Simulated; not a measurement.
# HfN (P1): convergence with smearing width

Aim: find how far smearing width must go before the results for HfN settle, at r2SCAN. This setting moves, with any that are tied to it; all else stays.

All numbers are computed with an electronic-structure code; they aren't measurements. Logs are shortened: lines on timing, memory, paths and dates and some standing lists are left out, and cuts for length are marked.

**1. The cell of the first run**

The typed cell holds 2 atoms: a = 3.190 Å, b = 3.190 Å, c = 3.190 Å, α = 60.00°, β = 60.00°, γ = 60.00°.

The cell isn't the ideal one: atoms moved at random, drawn with an rms of 0.05 Å.

**2. With smearing width 0.3 eV**

File input.yaml:

```yaml
crystal:
  lattice:
    - [0.0, 2.256, 2.256]
    - [2.256, 0.0, 2.256]
    - [2.256, 2.256, 0.0]
  atoms:
    - { symbol: Hf, position: [0.025578, 0.011518, -0.01355] }
    - { symbol: "N", position: [0.486813, 0.502851, 0.51365] }
hamiltonian:
  xc: r2scan
  pseudopotentials: { kind: paw, level: accurate }
kpoints:
  mp_grid: { grid: [7, 7, 7] }
scf:
  occupations: { method: cold, width: 0.3 }
output:
  forces: true
  stress: true
  eigenvalues: true
```

Potentials or basis: built-in PAW earlier set.

On the command line:

```
dft run input.yaml --threads 2 --pin off --max-ram 5632MiB --backend cpu --events-out ev --progress --plain --runs-dir out
```

Run time: 25 s. Hardware: 2 threads of Arm Neoverse V2, shared host; peak memory 0.62 GiB.

What came out:

```yaml
Free_energy: -16136.3869 eV
Pressure: 4.7 GPa
Largest_force: 1.404 eV/Å
Band_gap_on_the_k_mesh: none (metal or under the smearing width)
```

**3. With smearing width 0.2 eV**

Changes to input.yaml since step 2:

```diff
@@ -14,3 +14,3 @@
 scf:
-  occupations: { method: cold, width: 0.3 }
+  occupations: { method: cold, width: 0.2 }
 output:
```

Potentials or basis: built-in PAW earlier set.

On the command line:

```
dft run input.yaml --threads 2 --pin off --max-ram 5632MiB --backend cpu --events-out ev --progress --plain --runs-dir out
```

It took 24 s on 2 threads of Arm Neoverse V2, shared host; peak memory 0.62 GiB.

Results:

- Free energy: -16136.3861 eV
- Pressure: 4.7 GPa
- Largest force: 1.388 eV/Å
- Band gap on the k mesh: none (metal or under the smearing width)

**4. With smearing width 0.15 eV**

Changes to input.yaml since step 3:

```diff
@@ -14,3 +14,3 @@
 scf:
-  occupations: { method: cold, width: 0.2 }
+  occupations: { method: cold, width: 0.15 }
 output:
```

On the command line:

```
dft run input.yaml --threads 2 --pin off --max-ram 5632MiB --backend cpu --events-out ev --progress --plain --runs-dir out
```

It took 25 s on 2 threads of Arm Neoverse V2, shared host; peak memory 0.62 GiB.

Results:

```yaml
Free_energy: -16136.3856 eV
Pressure: 4.7 GPa
Largest_force: 1.360 eV/Å
Band_gap_on_the_k_mesh: none (metal or under the smearing width)
```

**5. With smearing width 0.1 eV**

Changes to input.yaml since step 4:

```diff
@@ -14,3 +14,3 @@
 scf:
-  occupations: { method: cold, width: 0.15 }
+  occupations: { method: cold, width: 0.1 }
 output:
```

On the command line:

```
dft run input.yaml --threads 2 --pin off --max-ram 5632MiB --backend cpu --events-out ev --progress --plain --runs-dir out
```

Wall time 23 s (2 threads of Arm Neoverse V2, shared host); peak memory 0.61 GiB.

What came out:

* Free energy: -16136.3851 eV
* Pressure: 4.6 GPa
* Largest force: 1.334 eV/Å
* Band gap on the k mesh: none (metal or under the smearing width)

**6. With smearing width 0.05 eV**

Changes to input.yaml since step 5:

```diff
@@ -14,3 +14,3 @@
 scf:
-  occupations: { method: cold, width: 0.1 }
+  occupations: { method: cold, width: 0.05 }
 output:
```

Potentials or basis: built-in PAW earlier set.

On the command line:

```
dft run input.yaml --threads 2 --pin off --max-ram 5632MiB --backend cpu --events-out ev --progress --plain --runs-dir out
```

Run time: 25 s. Hardware: 2 threads of Arm Neoverse V2, shared host; peak memory 0.62 GiB.

It converged, with:

```yaml
Free_energy: -16136.3848 eV
Pressure: 4.6 GPa
Largest_force: 1.320 eV/Å
Band_gap_on_the_k_mesh: none (metal or under the smearing width)
```

**7. With smearing width 0.025 eV**

Changes to input.yaml since step 6:

```diff
@@ -14,3 +14,3 @@
 scf:
-  occupations: { method: cold, width: 0.05 }
+  occupations: { method: cold, width: 0.025 }
 output:
```

On the command line:

```
dft run input.yaml --threads 2 --pin off --max-ram 5632MiB --backend cpu --events-out ev --progress --plain --runs-dir out
```

Run time: 23 s. Hardware: 2 threads of Arm Neoverse V2, shared host; peak memory 0.61 GiB.

It converged, with:

```yaml
Free_energy: -16136.3847 eV
Pressure: 4.7 GPa
Largest_force: 1.319 eV/Å
Band_gap_on_the_k_mesh: none (metal or under the smearing width)
```

**8. With smearing width 0.01 eV**

Changes to input.yaml since step 7:

```diff
@@ -14,3 +14,3 @@
 scf:
-  occupations: { method: cold, width: 0.025 }
+  occupations: { method: cold, width: 0.01 }
 output:
```

On the command line:

```
dft run input.yaml --threads 2 --pin off --max-ram 5632MiB --backend cpu --events-out ev --progress --plain --runs-dir out
```

It took 23 s on 2 threads of Arm Neoverse V2, shared host; peak memory 0.61 GiB.

Results (log left out):

```yaml
Free_energy: -16136.3846 eV
Pressure: 4.7 GPa
Largest_force: 1.319 eV/Å
Band_gap_on_the_k_mesh: none (metal or under the smearing width)
```

**9. With smearing width 0.005 eV**

Changes to input.yaml since step 8:

```diff
@@ -14,3 +14,3 @@
 scf:
-  occupations: { method: cold, width: 0.01 }
+  occupations: { method: cold, width: 0.005 }
 output:
```

Potentials or basis: built-in PAW earlier set.

On the command line:

```
dft run input.yaml --threads 2 --pin off --max-ram 5632MiB --backend cpu --events-out ev --progress --plain --runs-dir out
```

The log of the run:

```text
Warning: RAYON_NUM_THREADS=2 ignored (pool sized by the plan → 2); use --threads N
Engine: dft, aarch64-unknown-linux-gnu
Pseudopotentials: kind: paw, level: accurate
Pseudopotential: Hf, paw, valence charge 26, recommended cutoff 620 eV (high), Hf.paw
Pseudopotential: N, paw, valence charge 5, recommended cutoff 900 eV (normal), N.paw#accurate
Functional definition: r2SCAN
  parameter k0 = 0.174
  parameter k1 = 0.065
  parameter a1 = 4.9479
  exchange = r2scan_x(k0 = k0, k1 = k1, a1 = a1)
  correlation = r2scan_c
Crystal: 2 atoms, lattice volume = 22.964 Å³
Basis set: ecut = 900 eV, 1411 PW (Γ), exchange–correlation on 128×128×128 points (64 copies of the dense FFT grid, shifted against one another)
Bands: 20, of which v1, the nominal top of the filled ones, is band 16 counted from 1 (15 counted from 0)
Symmetry: 1 space group operations
Space group: P1 (ITA 1), of the structure as read, at distance tolerance 2.8e-5 Å
k-points: 172 of 343 (time reversal used)
Non-local potential: Hf, projectors of the file, l = 0: 3, l = 1: 3, l = 2: 2, l = 3: 3
Non-local potential: N, projectors of the file, l = 0: 2, l = 1: 2, l = 2: 2, l = 3: 1, l = 4: 1
PAW form: soft (Blöchl's): semilocal exchange-correlation on the pseudo side does not see the compensation charge
PAW frozen core: Hf, regenerated for the run's functional (the file was generated under x = pbe(κ = 0.804, μ = 0.2195149727645171), c = pbe(β = 0.06672455060314922))
PAW frozen core: N, as the file was generated: its core relaxes under this functional
PAW one-centre angular grid: Hf, 974 points (default); XC on 249 of its mesh's 603 points in the sphere
PAW one-centre angular grid: N, 302 points (default); XC on 160 Gauss nodes
Initial density: superposition of atomic densities (chi_scale 0.1, normalization cell, long waves kept (reshape's long-wave potential 0.00 eV rms))
[... 12 lines left out ...]
SCF iter   9: F=-16136.384633 eV  HF=-16136.384633 eV  |F-HF|=5.26e-9  |Δ(HF+E_count)|=   1.06e-7  S|Δr|=    0.00e0  Δρ=3.81e-6  dr2=2.32e-9  dr2_τ=7.67e-10  ethr=3.23e-10  ⟨swp⟩=8.1  Hψ=16759  notcnv=0
SCF 1 converged in 9 iterations: F = -16136.384633 eV  dr2 = 2.32e-9
SCF converged after 9 iterations
Stability not checked: this state was not tested for a lower state beside it, because cold or Methfessel-Paxton smearing, or corrected tetrahedra, fill the levels in a way that the test cannot read (fill_not_monotonic; see scf.lower_state_search)
Free energy (F): -16136.384633 eV
Harris-Foulkes:  -16136.384633 eV  (|F-HF|=5.26e-9)
Internal energy: -16136.384620 eV  (E = F + TS)
E sigma→0 (E₀):  -16136.384629 eV
Entropy (-TS):   -0.000013 eV (-0.007 meV/atom)
Fermi energy:    22.886431 eV
--- Per-component energies (eV) ---
  E_band       = 120.472572
  E_kinetic    = 614.395134
  E_local      = -8416.037472  (includes V_loc(G=0)·N_el)
  E_nonlocal   = 2492.402125
  E_hartree    = 2807.911874
  E_xc         = -622.910794
  E_vxc        = -397.541156  (∫ρ·V_xc dr)
  E_paw        = -7434.085010  (= ΣΔE_a, less E_core_relax)
  E_vpaw       = 191.194946  (= ΣTr[D̂ρ^β], less what the cores' own moments, if any, meet on the grid)
  E_core_relax = -0.009039  (the energy of the cores' relaxation)
  E_aug_tail   = 0.000020  (compensation charges beyond the density's cutoff)
  E_vtau       = 20.238525  (kinetic-family band-sum trace: ∫τ·v_τ [+ j·A + Jᵃ·Aᵃ] dr)
  E_ewald      = -5578.315891
  E_core_change = 0.264434  (= ΣΔE_core)
  E_smearing   = -0.000013  (= −TS)
  E_closure    = -0.000000  (closes the sum)
  Σ components = -16136.384633   (vs F -16136.384633, Δ=0.00e0)
--- Forces (eV/Å), atoms counted from 1 ---
  atom   1  Hf     0.44041569    -0.28268387    -1.21059924
  atom   2  N     -0.44038890     0.28266919     1.21052823
  max |Σ_I F_I| component: 7.10e-5 eV/Å
--- Stress (GPa, compression-positive) ---
        3.450686      -0.245660      -0.113429
       -0.245660       2.524479       0.303695
       -0.113429       0.303695       7.976405
  P = ⅓ Tr σ = 4.6505 GPa (46.505 kbar)
--- Band table (eV; the first three rows and the last of 172) ---
  k-point 0: bands = ["-42.0899", "-9.8089", "-9.7976", "-9.7923", "3.9214", "9.5130", "9.5142", "9.5183", "9.5526", "9.6547", "9.6563", "9.6579", "19.0885", "19.1179", "19.1453", "22.2995", "22.5060", "22.5810", "24.6920", "24.7392"]
  k-point 1: bands = ["-42.0777", "-10.0057", "-9.8191", "-9.8097", "4.3643", "9.5190", "9.5319", "9.5380", "9.5628", "9.6408", "9.6431", "9.6576", "17.4926", "18.2402", "18.3888", "22.5973", "22.9454", "23.0865", "25.9658", "26.2155"]
  k-point 2: bands = ["-42.0502", "-10.4331", "-9.8552", "-9.8461", "5.3954", "9.5570", "9.5733", "9.5824", "9.6003", "9.6144", "9.6167", "9.6589", "15.2044", "16.8837", "16.9571", "23.4895", "24.4321", "24.5036", "28.0313", "28.9173"]
  k-point 171: bands = ["-42.0201", "-10.7149", "-10.0103", "-9.9121", "6.1940", "9.5720", "9.5840", "9.6085", "9.6239", "9.6283", "9.6452", "9.7351", "13.8460", "16.1114", "16.2755", "24.9737", "25.7372", "26.2688", "29.0213", "31.1738"]
```

It took 25 s on 2 threads of Arm Neoverse V2, shared host; peak memory 0.61 GiB.

Results:

```
Free energy            : -16136.3846 eV
Pressure               : 4.7 GPa
Largest force          : 1.319 eV/Å
Band gap on the k mesh : none (metal or under the smearing width)
```

**10. Summary**

```tsv
smearing width	energy less the tightest run, at zero smearing (meV/atom)	largest force (eV/Å)	SCF cycles	CPU time (s)	peak memory (GiB)
0.3 eV	-0.39	1.404	9	49	0.62
0.2 eV	-0.52	1.388	8	48	0.62
0.15 eV	-0.18	1.360	9	49	0.62
0.1 eV	-0.11	1.334	8	46	0.61
0.05 eV	-0.05	1.320	9	49	0.62
0.025 eV	-0.02	1.319	8	45	0.61
0.01 eV	0.00	1.319	8	45	0.61
0.005 eV	0.00	1.319	9	50	0.61
```

Against the tightest run, the energy stays within 1 meV/atom from 0.3 eV on; the largest force stays within 0.005 eV/Å from 0.05 eV on. Narrower smearing needs a denser k mesh, so at a fixed mesh the narrowest width isn't the most accurate. The tightest run that finished is the yardstick and may itself not be fully converged.

Caveats: the PAW data sets come from PBE, with cores solved anew for the run's functional, which leaves a small shift of forces and pressure.
